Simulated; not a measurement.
## Zr2CN under changes of volume

One of the cells (12.590 Å³/atom); the others are scaled copies at fixed shape and fractional positions:

```
CELL_PARAMETERS angstrom
1.64498 0.94973 5.37262
-1.64498 0.94973 5.37262
0.00000 -1.89946 5.37262
ATOMIC_POSITIONS crystal
Zr 0.25093 0.25093 0.25093
Zr 0.74907 0.74907 0.74907
N 0.50000 0.50000 0.50000
C 0.00000 0.00000 0.00000
```

The cell comes from a database or a generator and needn't be the stable form of this composition.

| Quantity | Value |
| --- | --- |
| Program | unnamed code |
| Functional | PBEsol |
| Potentials or basis | built-in PAW |
| Cutoff | 420 eV (not typed: the program's choice for these potentials) |
| k mesh | 9 × 9 × 9 |
| Occupations | fermi-dirac, width 0.05 eV |
| Spin | no spin polarisation |

```csv
volume (Å³/atom),energy over the lowest point (meV/atom),pressure (GPa),largest force (eV/Å)
11.835,13.72,10.2,0.273
12.087,2.40,4.3,0.207
12.339,0.00,-1.1,0.146
12.590,5.56,-5.9,0.088
12.842,18.33,-10.2,0.034
13.094,?,?,?
13.346,62.58,-17.6,0.066
```

What does the run at 13.094 Å³/atom give?

Energy over the lowest point 37.55 meV/atom; pressure -14.1 GPa; largest force 0.018 eV/Å.

Worked out: A Birch-Murnaghan fit of order 3 (a polynomial in V^(-2/3)) to the other rows has its minimum at 12.28 Å³/atom with B0 = V·E''(V) = 254 GPa and B' = 4.3 at fixed shape and positions, which overstates the stiffness. It gives 37.55 meV/atom at 13.094 Å³/atom, against the run's 37.55, and -dE/dV = -14.1 GPa, against -14.1.

Energies are extrapolated to zero smearing.

Caveats: the PAW data sets come from PBE, with cores solved anew for the run's functional, which leaves a small shift of forces and pressure.

Timing: 7 timed runs behind this (PBEsol single point; inputs of 4 atoms) needed 3.3 to 6 s of wall time each (median 4.3 s), on one thread of Intel Xeon at 2.3 GHz. Launch command: `dft run input.yaml --threads 1 --pin off --max-ram 3584MiB --backend cpu --events-out ev --progress --plain --runs-dir out`. The hosts were shared, and the program was a development build.
